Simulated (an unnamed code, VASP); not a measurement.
Given: the input of a run of VASP 6.6.1 on TaN.

Contents of INCAR:

```
SYSTEM = TaN
  ALGO = Normal
  EDIFF = 1E-7
  ENCUT = 520
  GGA = PE
  ISIF = 2
  ISMEAR = -1
  LASPH = .True.
  LCHARG = .True.
  LELF = .True.
  LREAL = .False.
  LVHAR = .True.
  LWAVE = .False.
  NBANDS = 33
  NELM = 60
  PREC = Accurate
  SIGMA = 0.05
```

The input KPOINTS:

```
k-points
0
Gamma
  6 6 9
  0 0 0
```

Contents of POSCAR:

```
TaN
1.0
    5.1960000000      0.0000000000      0.0000000000
   -2.5980000000      4.4998679981      0.0000000000
    0.0000000000      0.0000000000      2.9110000000
Ta N
3 3
Direct
    0.0000000000      0.0000000000      0.0000000000
    0.6666666667      0.3333333333      0.5000000000
    0.3333333333      0.6666666667      0.5000000000
    0.0000000000      0.3928500000      0.0000000000
    0.6071500000      0.6071500000      0.0000000000
    0.3928500000      0.0000000000      0.0000000000
```

Potentials or basis: VASP PAW PBE potentials, release 64 (Ta_pv, N).

Run with:

```console
$ cat potpaw_PBE.64/Ta_pv/POTCAR potpaw_PBE.64/N/POTCAR > POTCAR
$ mpirun -np 1 vasp_std > vasp.out
```

Question: Translate it to the unnamed code. Potentials there: unnamed-code PAW.

Answer: As run (the cutoff follows the program's own potentials):

input.yaml

```yaml
crystal:
  lattice:
    - [5.196, 0.0, 0.0]
    - [-2.598, 4.4998679981, 0.0]
    - [0.0, 0.0, 2.911]
  atoms:
    - { symbol: Ta, position: [0.0, 0.0, 0.0] }
    - { symbol: Ta, position: [0.6666666667, 0.3333333333, 0.5] }
    - { symbol: Ta, position: [0.3333333333, 0.6666666667, 0.5] }
    - { symbol: "N", position: [0.0, 0.39285, 0.0] }
    - { symbol: "N", position: [0.60715, 0.60715, 0.0] }
    - { symbol: "N", position: [0.39285, 0.0, 0.0] }
hamiltonian:
  xc: pbe
  pseudopotentials: { kind: paw }
kpoints:
  mp_grid: { grid: [6, 6, 9] }
scf:
  occupations: { method: fermi_dirac, width: 0.05 }
output:
  forces: true
  stress: true
  eigenvalues: true
```

Potentials or basis: unnamed-code PAW.

Launch:

```console
$ dft run input.yaml --threads 2 --pin off --max-ram 5120MiB --backend cpu --events-out ev --progress --plain --runs-dir out
```

Both were run:

|  | VASP | unnamed code | unnamed code less VASP |
| --- | --- | --- | --- |
| gap on the k mesh at the Fermi level (eV) | none | none | - |
| pressure (GPa) | 5.7 | 4.9 | -0.75 |
| largest component of the traceless stress (GPa) | 0.62 | 0.52 | -0.102 |
| rms of the force components (eV/Å) | 0.020 | 0.017 | -0.0028 |

Atom by atom the forces differ by 0.003 eV/Å (rms over components). A gap of «none» marks a metal or a gap that the smearing closes. The two sets of potentials don't hold the same shells in valence.

Caveats: the pressure holds a Pulay correction of +0.5 GPa for the finite cutoff (unnamed code). The runs have no spin-orbit coupling, so splittings on Ta are missing.

How long it took:

|  | VASP | unnamed code |
| --- | --- | --- |
| wall time | not given | 4.2 s |
| run on | 1 core | 2 threads |
| processor | Intel Xeon Platinum 8488C (Sapphire Rapids) | Intel Xeon at 2.7 GHz |
| launch command | `mpirun -np 1 vasp_std > vasp.out` | `dft run input.yaml --threads 2 --pin off --max-ram 5120MiB --backend cpu --events-out ev --progress --plain --runs-dir out` |

Each run was timed once on a shared host, so it is rough. A time includes anything else that the run computed. The unnamed code was a development build. These times show the scale of the cost.
